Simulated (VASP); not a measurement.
The system is In2Au.

```
Au In
1.0
     0.00000    3.25100    3.25100
     3.25100    0.00000    3.25100
     3.25100    3.25100    0.00000
Au In
1 2
Direct
  0.00000 0.00000 0.00000
  0.75000 0.75000 0.75000
  0.25000 0.25000 0.25000
```

Base run:

* Program: VASP 6.6.1
* Functional: PBE
* Potentials or basis: VASP PAW PBE potentials, release 64 (Au, In_d)
* Cutoff: 520 eV
* k mesh: 7 × 7 × 7
* Occupations: gaussian, width 0.011 eV
* Spin: no spin polarisation

Its results: pressure 5.6 GPa.

Task: The run is repeated on the same cell with these changes: functional from PBE to LAK; occupations from gaussian, width 0.011 eV to fermi-dirac, width 0.05 eV. What comes out?

Result: Pressure 7.2 GPa.

Caveats: the PAW data sets were made with another functional, which shifts forces and pressure a little (some runs).

Run times: of two timed runs behind this (inputs of 3 atoms), the shorter needed 21 s of wall time and the longer 6.4 min, on one MPI rank of Intel Xeon 6975P-C (Granite Rapids) or Intel Xeon Platinum 8488C (Sapphire Rapids). The hosts were shared, so the times are rough.
